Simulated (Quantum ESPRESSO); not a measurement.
## MgO (Periclase): phonons by linear response

How does MgO (Periclase) vibrate, and is this structure a minimum?

Calculated with Quantum ESPRESSO 7.5; DFT LDA, scalar-relativistic, plane waves, PseudoDojo norm-conserving pseudopotentials.

**What experiment says.**

For MgO, rocksalt (polycrystalline end member, 300 K), “Disentangling orbital and spin exchange interactions for Co2+ on a rocksalt lattice” (2018, arxiv:1807.05012) gives, by powder X-ray diffraction: lattice constant a (cubic cell parameter) 4.2118 ± 0.0001 Å [room-temperature value].

“Infrared Optical Properties of Ferropericlase (Mg1-xFexO): Experiment and Theory” (2007, arxiv:0704.2267) reports for MgO, rocksalt, by infrared reflectance, oscillator fit (wedged single crystal slab, 295 K): ε∞ (high-frequency dielectric constant) 2.95 ± 0.1; infrared mode (TO phonon at Gamma (T1u)) 396.5 cm⁻¹.

Report form: the programs' logs are mostly left out.

The database entry behind the starting cell differs from later determinations by our own check (about 0.1 % long), so it need not match the best structure at ambient conditions.

## Step 1: The structure

Symmetry: Fm-3m, No. 225, cubic system. The conventional cell has a = 4.217 Å, b = 4.217 Å, c = 4.217 Å, α = 90.00°, β = 90.00°, γ = 90.00°. Mg has 6 O at 2.11 Å nearest. Nearest to O lie 6 Mg at 2.11 Å. Farther neighbours and most contacts between anions are not listed.

## Step 2: A first look

A cheap run with smearing and empty bands tells whether the crystal has a gap, which decides between fixed occupations and smearing later on.

Contents of probe.in:

```
&control
   calculation = 'scf'
   prefix = 'x'
   outdir = './tmp'
   pseudo_dir = './pseudo'
   tprnfor = .true.
   tstress = .true.
   verbosity = 'high'
/
&system
   ibrav = 0
   nat = 2
   ntyp = 2
   ecutwfc = 92.0
   occupations = 'smearing'
   smearing = 'gaussian'
   degauss = 0.01
/
&electrons
   conv_thr = 1.0d-07
   mixing_beta = 0.7
   electron_maxstep = 100
/
ATOMIC_SPECIES
 Mg     24.3050  Mg.upf
 O      15.9990  O.upf
CELL_PARAMETERS angstrom
    -2.108500000    0.000000000    2.108500000
     0.000000000    2.108500000    2.108500000
    -2.108500000    2.108500000    0.000000000
ATOMIC_POSITIONS crystal
 Mg     0.000000000   0.000000000   0.000000000
 O      0.500000000   0.500000000   0.500000000
K_POINTS automatic
 8 8 8 0 0 0
```

The run is started by

```console
> OMP_NUM_THREADS=1 mpirun -n 4 pw.x -nk 4 -in probe.in > probe.out
```

Elapsed: 3 s, on 4 MPI ranks of Arm Neoverse V1, shared host.

Numbers from this step:

- volume per atom: 9.374 Å³
- pressure: -6.473 GPa
- gap on the k-mesh: 4.655 eV

A gap of 4.7 eV opens on this mesh, so the crystal is taken as an insulator; the start stands at -6.5 GPa.

## Step 3: Relaxation

The relaxation runs at a cutoff a fifth above that of the response, since stress converges more slowly with the basis than frequencies do. Forces and stress are brought to rest with tight thresholds.

Contents of relax.in:

```
&control
   calculation = 'vc-relax'
   prefix = 'x'
   outdir = './tmp'
   pseudo_dir = './pseudo'
   tprnfor = .true.
   tstress = .true.
   forc_conv_thr = 2.0d-05
   etot_conv_thr = 1.0d-07
   nstep = 40
/
&system
   ibrav = 0
   nat = 2
   ntyp = 2
   ecutwfc = 110
   occupations = 'fixed'
   nbnd = 10
/
&electrons
   conv_thr = 1.0d-11
   mixing_beta = 0.7
   electron_maxstep = 100
/
&ions
/
&cell
   press_conv_thr = 0.2
/
ATOMIC_SPECIES
 Mg     24.3050  Mg.upf
 O      15.9990  O.upf
CELL_PARAMETERS angstrom
    -2.108500000    0.000000000    2.108500000
     0.000000000    2.108500000    2.108500000
    -2.108500000    2.108500000    0.000000000
ATOMIC_POSITIONS crystal
 Mg     0.000000000   0.000000000   0.000000000
 O      0.500000000   0.500000000   0.500000000
K_POINTS automatic
 10 10 10 0 0 0
```

The run is started by

```console
> OMP_NUM_THREADS=1 mpirun -n 4 pw.x -nk 4 -in relax.in > relax.out
```

The job ended after 25 s (4 MPI ranks; 1.7 min of CPU time).

Step by step:

```
step  energy less that of the first step (eV)  largest force (eV/Å)  pressure (GPa)  volume (Å³)
   1                                   0.0000                0.0000           -6.43        18.75
   2                                  -0.0149                0.0000           -1.30        18.14
   3                                  -0.0155                0.0000            0.09        17.99
   4                                  -0.0155                0.0000            0.00        18.00
   5                                  -0.0155                0.0000            0.00        18.00
   6                                  -0.0155                0.0000            0.00        18.00
```

```
conventional cell, symmetrised  before  after  change
                         a (Å)   4.217  4.160  -1.3 %
                         b (Å)   4.217  4.160  -1.3 %
                         c (Å)   4.217  4.160  -1.3 %
              volume (Å³/atom)    9.37   9.00  -4.0 %
```

Final coordinates:

```
CELL_PARAMETERS angstrom
-2.08016 0.00000 2.08016
0.00000 2.08016 2.08016
-2.08016 2.08016 0.00000
ATOMIC_POSITIONS crystal
Mg 0.00000 0.00000 0.00000
O 0.50000 0.50000 0.50000
```

The last row of the table of steps is pw.x's closing run on a basis chosen anew for the final cell, so its energy can jump.

Numbers from this step:

```yaml
volume_per_atom: 9.001 Å³
pressure: 0.002 GPa
gap_on_the_k_mesh: 5.062 eV
```

The volume changes by -4.0 % from the cell with which this run began.

## Step 4: Self-consistent run for the response

The response is built on this ground state, so it is converged far tighter than an energy would need. With a gap, occupations are fixed, which also allows the response to an electric field.

Contents of scf.in:

```
&control
   calculation = 'scf'
   prefix = 'x'
   outdir = './tmp'
   pseudo_dir = './pseudo'
   tprnfor = .true.
   tstress = .true.
/
&system
   ibrav = 0
   nat = 2
   ntyp = 2
   ecutwfc = 92.0
   occupations = 'fixed'
   nbnd = 10
/
&electrons
   conv_thr = 1.0d-12
   mixing_beta = 0.7
   electron_maxstep = 100
/
ATOMIC_SPECIES
 Mg     24.3050  Mg.upf
 O      15.9990  O.upf
CELL_PARAMETERS angstrom
    -2.080158487    0.000000000    2.080158487
     0.000000000    2.080158487    2.080158487
    -2.080158487    2.080158487    0.000000000
ATOMIC_POSITIONS crystal
 Mg     0.000000000   0.000000000   0.000000000
 O      0.500000000   0.500000000   0.500000000
K_POINTS automatic
 12 12 12 0 0 0
```

The run is started by

```console
> OMP_NUM_THREADS=1 mpirun -n 4 pw.x -nk 4 -in scf.in > scf.out
```

It took 8 s on 4 MPI ranks; 32 s of CPU time.

This step gave:

```
pressure : -0.008 GPa
```

The cell stands at -0.008 GPa, close enough for phonons.

## Step 5: Phonons on a q mesh

Linear response treats each wavevector in the unit cell, with no supercell; the 4×4×4 mesh fixes the range of the force constants to be had.

Contents of ph.in:

```
phonons
&inputph
   prefix = 'x'
   outdir = './tmp'
   fildyn = 'x.dyn'
   tr2_ph = 1.0d-18
   epsil = .true.
   ldisp = .true.
   nq1 = 4
   nq2 = 4
   nq3 = 4
/
```

The run is started by

```console
> OMP_NUM_THREADS=1 mpirun -n 4 ph.x -nk 4 -in ph.in > ph.out
```

Wall time 62 min (4 MPI ranks).

Read from the output:

```yaml
miss_of_the_charge_sum_rule: 2.50e-4 e
largest_acoustic_frequency_at_the_zone_centre_before_the_sum_rule: 3.43 cm⁻¹
highest_optical_zone_centre_mode_no_lo_to_term: 409.1 cm⁻¹
lowest_optical_zone_centre_mode: 409.1 cm⁻¹
mean_high_frequency_dielectric_constant: 3.171
largest_born_charge_in_size_third_of_the_trace: 1.972 e
lowest_mode_on_the_q_mesh_acoustic_ones_at_the_zone_centre_apart: 187.7 cm⁻¹
```

Frequencies (cm⁻¹) at each irreducible wavevector; negative means imaginary. Frequencies by wavevector:

```
  q (fractions)  star  mode 1  mode 2  mode 3  mode 4  mode 5  mode 6
          0 0 0     1    3.43    3.43    3.43   409.1   409.1   409.1
       0 0 0.25     8   187.7   187.7   329.8   398.6   398.6   682.8
       0 0 -0.5     4   284.7   284.7   370.7   370.7   551.7   576.2
    0 0.25 0.25     6   218.8   218.8   335.3     433     433   626.5
    0 0.25 -0.5    24   285.2   336.2   420.9   447.1   454.9   561.8
   0 0.25 -0.25    12   275.2   324.3   379.8   419.8   469.1   593.1
    0 -0.5 -0.5     3   292.6   292.6   433.4   457.8   457.8     554
0.25 -0.5 -0.25     6   353.3   382.6   382.6   449.5   506.8   506.8
```

Born charge (rows field, columns displacement), before the sum rule (e), principal values of the symmetric part by kind of site:

```
atom  atoms with these values    low  middle   high   mean
 Mg1                        1   1.97    1.97   1.97   1.97
  O2                        1  -1.97   -1.97  -1.97  -1.97
```

In full for Mg1:

```
1.97 0.00 0.00
0.00 1.97 0.00
0.00 0.00 1.97
```

High-frequency dielectric tensor:

```
3.17 0.00 0.00
0.00 3.17 0.00
0.00 0.00 3.17
```

The acoustic modes at Γ come out as far as 3.4 cm⁻¹ from zero, where they should vanish, a small numerical error; the Born charges miss their sum rule by 2.5e-4 e, which is good.

## Step 6: Force constants in real space

The dynamical matrices of the mesh are Fourier-transformed to force constants in real space, after the long-range dipole part is taken out.

Contents of q2r.in:

```
&input
   fildyn = 'x.dyn'
   zasr = 'simple'
   flfrc = 'x.fc'
/
```

The run is started by

```console
> q2r.x < q2r.in > q2r.out
```

Elapsed: 0.48 s, on 1 thread.

## Step 7: Dispersion

From the force constants any wavevector is cheap; points of the mesh come back as solved, but for the sum rule and, in polar crystals, the LO-TO term at Γ; the rest is interpolation.

Contents of matdyn.in:

```
&input
   asr = 'simple'
   flfrc = 'x.fc'
   flfrq = 'x.freq'
   flvec = 'x.modes'
   q_in_band_form = .true.
   q_in_cryst_coord = .true.
/
8
  0.0000000   0.0000000   0.0000000  12  ! GAMMA
  0.0000000   0.5000000   0.5000000  12  ! X
  0.0000000   0.6250000   0.3750000   1  ! U
 -0.3750000   0.3750000  -0.0000000  12  ! K
  0.0000000   0.0000000   0.0000000  12  ! GAMMA
 -0.0000000   0.5000000  -0.0000000  12  ! L
 -0.2500000   0.5000000   0.2500000  12  ! W
  0.0000000   0.5000000   0.5000000   1  ! X
```

The run is started by

```console
> matdyn.x -in matdyn.in > matdyn.out
```

The job ended after 0.49 s (1 thread).

This step gave:

```yaml
lowest_frequency_on_the_path: 0 cm⁻¹
```

Matdyn.x, sum rule simple. The phonon branches at the labelled points (cm⁻¹):

```
    point  branch 1  branch 2  branch 3  branch 4  branch 5  branch 6
        Γ         0         0         0       409       409       717
  halfway       219       219       335       433       433       626
        X       293       293       433       458       458       554
  halfway       295       325       427       450       471       548
        U       300       392       408       426       498       529
jump to K       300       392       408       426       498       529
  halfway       222       259       357       383       443       646
        Γ         0         0         0       409       409       717
  halfway       188       188       330       399       399       683
        L       285       285       371       371       552       576
  halfway       302       336       401       449       486       552
        W       353       383       383       450       507       507
  halfway       322       325       421       455       471       541
        X       293       293       433       458       458       554
```

All branches are real along the path.

## Step 8: Density of states

Sums over the zone need many more wavevectors than were solved, so the interpolation is sampled on a dense mesh.

Contents of matdyn.in:

```
&input
   asr = 'simple'
   flfrc = 'x.fc'
   dos = .true.
   fldos = 'x.dos'
   nk1 = 19
   nk2 = 19
   nk3 = 19
   deltaE = 1.0
/
```

The run is started by

```console
> matdyn.x -in matdyn.in > matdyn.out
```

Wall time 12 s (1 thread).

Numbers from this step:

| Quantity | Value |
| --- | --- |
| share of modes beyond 3i cm⁻¹ on the dense interpolated mesh | 0 |
| zero-point energy per atom | 75.18 meV |
| heat capacity at 300 K | 18.27 J/(mol atoms K) |
| vibrational entropy at 300 K | 13.32 J/(mol atoms K) |

The phonon density of states has structure finer than the step of the table below, so its rows give means over 20 cm⁻¹, whole bins alone (the curve runs from 0 to 716 cm⁻¹). Peaks (cm⁻¹: height): total 300.0: 0.0259, 420.0: 0.0378, 440.0: 0.0353, 552.0: 0.0125; Mg 300.0: 0.0233, 424.0: 0.0189; O 416.0: 0.0211, 440.0: 0.0210, 552.0: 0.0120.

Tetrahedra. Table of phonon density of states by wavenumber; means over each step; values in 1/cm⁻¹/cell:

```
wavenumber (cm⁻¹)    total       Mg        O
               20   1.0e-5   6.0e-6   4.0e-6
               40   5.6e-5   3.1e-5   2.1e-5
               60   1.8e-4   1.1e-4   7.2e-5
               80   3.8e-4   2.3e-4   1.5e-4
              100   6.1e-4   3.8e-4   2.3e-4
              120   9.5e-4   6.0e-4   3.5e-4
              140  0.00137   8.8e-4   5.0e-4
              160  0.00194  0.00126   6.7e-4
              180  0.00265  0.00177   8.7e-4
              200  0.00362  0.00251  0.00111
              220  0.00493  0.00356  0.00138
              240  0.00682  0.00516  0.00165
              260  0.00987  0.00792  0.00194
              280   0.0170   0.0148  0.00225
              300   0.0231   0.0207  0.00236
              320   0.0136   0.0122  0.00138
              340  0.00986  0.00881  0.00106
              360  0.00831  0.00720  0.00111
              380   0.0161  0.00571   0.0104
              400   0.0252  0.00714   0.0180
              420   0.0345   0.0161   0.0184
              440   0.0315   0.0128   0.0187
              460   0.0152  0.00407   0.0111
              480   0.0136  0.00352   0.0101
              500  0.00696  0.00200  0.00496
              520  0.00434  0.00108  0.00327
              540   0.0100   5.7e-4  0.00945
              560  0.00983   8.0e-4  0.00903
              580  0.00726  0.00132  0.00595
              600  0.00531  0.00144  0.00387
              620  0.00431  0.00140  0.00291
              640  0.00361  0.00129  0.00232
              660  0.00297  0.00112  0.00185
              680  0.00230   9.0e-4  0.00140
              700  0.00147   5.8e-4   8.9e-4
```

Harmonic thermodynamic functions per atom, summed over the density of states scaled to three modes an atom; melting is ignored. Thermodynamic functions:

```
T (K)  F_vib (meV/atom)  S (J/mol-atom/K)  C_V (J/mol-atom/K)
    0             75.18                 0                   0
   50             75.17             0.106               0.395
  100             74.89             1.226               3.811
  200             70.91             6.901               13.13
  300             60.39             13.32               18.27
  400             43.57             18.97               20.81
  500             21.36             23.77               22.17
  600             -5.47             27.89               22.96
  700            -36.27             31.47               23.46
  800            -70.55             34.63                23.8
  900            -107.9             37.44               24.03
 1000            -148.1             39.98                24.2
```

At 300 K the heat capacity has reached 73 % of the Dulong-Petit value.

## Step 9: Zone-centre analysis

A rigid shift of the crystal must cost nothing, but grids and finite bases break this; the acoustic sum rule is imposed before the matrix is diagonalised again. With Born charges the intensities follow, and the static dielectric tensor.

Contents of dynmat.in:

```
&input
   fildyn = 'x.dyn1'
   asr = 'simple'
   fileig = 'dynmat.eig'
   lperm = .true.
/
```

The run is started by

```console
> dynmat.x -in dynmat.in > dynmat.out
```

Run time: 0.46 s. Hardware: 1 thread.

Read from the output:

```
mean static dielectric constant : 9.753
```

Unit eigenvectors of the mass-weighted matrix after the sum rule; no LO-TO term. The modes at Γ (shares of kinetic energy by element, %):

```
mode  frequency (cm⁻¹)  symmetry  Mg %  O %
   1               0.0  acoustic    60   40
   2               0.0  acoustic    60   40
   3               0.0  acoustic    60   40
   4             409.1       T1u    40   60
   5             409.1       T1u    40   60
   6             409.1       T1u    40   60
```

Displacements in mode 6 (409.1 cm⁻¹), the largest set to 1:
```
Mg1  0.00  0.00 -0.66
O2   0.00  0.00  1.00
```

Degenerate modes summed, no LO-TO term. Infrared lines, with heights relative to the strongest:

```
position (cm⁻¹)  lines merged  label  IR intensity, relative
            409             3    T1u                     100
```

Static dielectric tensor (ions relaxed, fixed cell):

```
9.75 0.00 0.00
0.00 9.75 0.00
0.00 0.00 9.75
```

The rule moves no optical mode by more than 0.1 cm⁻¹.

## Step 10: Sum rules set otherwise (asr crystal)

The rule can be imposed in more than one way; the choices should agree where the raw error is small.

Contents of dynmat.in:

```
&input
   fildyn = 'x.dyn1'
   asr = 'crystal'
   fileig = 'dynmat.eig'
   lperm = .true.
/
```

The run is started by

```console
> dynmat.x -in dynmat.in > dynmat.out
```

The job ended after 0.45 s (1 thread).

Read from the output:

```yaml
mean_static_dielectric_constant: 9.752
```

Zone-centre frequencies as printed; negative means imaginary. Modes:

```
mode  frequency (cm⁻¹)
   1                 0
   2                 0
   3                 0
   4             409.1
   5             409.1
   6             409.1
```

Against the first rule no mode moves by more than 0.1 cm⁻¹.

## Step 11: Sum rules set otherwise: a sum rule for molecules or wires on a crystal

This rule also removes rotations, which suits molecules and not a crystal; it is tried to see the harm.

Contents of dynmat.in:

```
&input
   fildyn = 'x.dyn1'
   asr = 'zero-dim'
   fileig = 'dynmat.eig'
   lperm = .true.
/
```

The run is started by

```console
> dynmat.x -in dynmat.in > dynmat.out
```

Elapsed: 0.45 s, on 1 thread.

The run ended normally, but on settings that are not sound.

The fault: a sum rule for molecules or wires on a crystal; 2 optical modes are projected out to zero frequency, as if they were rotations, and the static dielectric tensor is spoilt.

For a crystal the rule has to be 'simple' or 'crystal'.

Zone-centre frequencies as printed; negative means imaginary. Modes:

```
mode  frequency (cm⁻¹)
   1                 0
   2                 0
   3                 0
   4                 0
   5                 0
   6             409.1
```

## Step 12: Modes along a direction of q (1 0 0)

A longitudinal polar mode sets up a macroscopic field that stiffens it; the term hangs on the direction from which q goes to zero.

Contents of dynmat.in:

```
&input
   fildyn = 'x.dyn1'
   asr = 'simple'
   fileig = 'dynmat.eig'
   q(1) = 1.0
   q(2) = 0.0
   q(3) = 0.0
/
```

The run is started by

```console
> dynmat.x -in dynmat.in > dynmat.out
```

It took 0.45 s on 1 thread.

Read from the output:

* highest mode moved by the LO-TO term: 717.4 cm⁻¹

Zone-centre frequencies as printed; negative means imaginary. Modes:

```
mode  frequency (cm⁻¹)
   1                 0
   2                 0
   3                 0
   4             409.1
   5             409.1
   6             717.4
```

The field moves one mode, from 409 to 717 cm⁻¹; the others stay.

## Step 13: The dispersion under another sum rule (asr crystal)

The sum rule corrects the force constants themselves, so it can shift branches at any wavevector, low ones most.

Contents of matdyn.in:

```
&input
   asr = 'crystal'
   flfrc = 'x.fc'
   flfrq = 'x.freq'
   flvec = 'x.modes'
   q_in_band_form = .true.
   q_in_cryst_coord = .true.
/
8
  0.0000000   0.0000000   0.0000000   8  ! GAMMA
  0.0000000   0.5000000   0.5000000   8  ! X
  0.0000000   0.6250000   0.3750000   1  ! U
 -0.3750000   0.3750000  -0.0000000   8  ! K
  0.0000000   0.0000000   0.0000000   8  ! GAMMA
 -0.0000000   0.5000000  -0.0000000   8  ! L
 -0.2500000   0.5000000   0.2500000   8  ! W
  0.0000000   0.5000000   0.5000000   1  ! X
```

The run is started by

```console
> matdyn.x -in matdyn.in > matdyn.out
```

Elapsed: 0.48 s, on 1 thread.

At the labelled points the branches move by no more than 0.2 cm⁻¹.

(Part 1 of 2 ends here.)

[Host names and launcher messages were left out of these logs when they were recorded.]

[Logs are printed without paths, hosts, clocks, repeated set-up lines and the standing remarks that a program may print on its own settings, such as how far it seeks lower states.]

[Hosts, paths, dates, database ids (printed as entryN), source tags and the programs' standing remarks are cut or masked in the printed files.]
